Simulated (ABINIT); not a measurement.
BaRuO3, 5 atoms in the cell. It takes space group Pm-3m (No. 221, cubic). The conventional cell has a = 3.942 Å, b = 3.942 Å, c = 3.942 Å, α = 90.00°, β = 90.00°, γ = 90.00°. Ba (site symmetry m-3m) is surrounded by 12 O at 2.79 Å. Around Ru (site symmetry m-3m) lie 6 O at 1.97 Å. Around O (site symmetry 4/mmm) lie 2 Ru at 1.97 Å. The cell is a database's computed one. The cell isn't the ideal one: cell relaxed.

```yaml
Program: ABINIT 10.8.3 (patched build)
Task: single point
Functional: LDA
Potentials_or_basis: PseudoDojo NC SR LDA v0.4.1 standard
Cutoff: 1197 eV
k_mesh: 5 × 5 × 5
Occupations: fermi-dirac, width 0.05 eV
Spin: no spin polarisation
```

Potentials or basis: PseudoDojo NC SR LDA v0.4.1 standard.

Command:

```bash
$ abinit run.abi > log 2>&1
```

Hardware: 1 thread of AMD EPYC 9R45 96-Core Processor (Zen 5), on a shared host.

Question: Estimate the wall time of this run.

Answer: Wall time 42 s on 1 thread of AMD EPYC 9R45 96-Core Processor (Zen 5) (shared host), peak memory 0.1 GiB. Counts: scf iterations 14, mpi ranks 1, k points 10, bands 27, plane waves 5779.
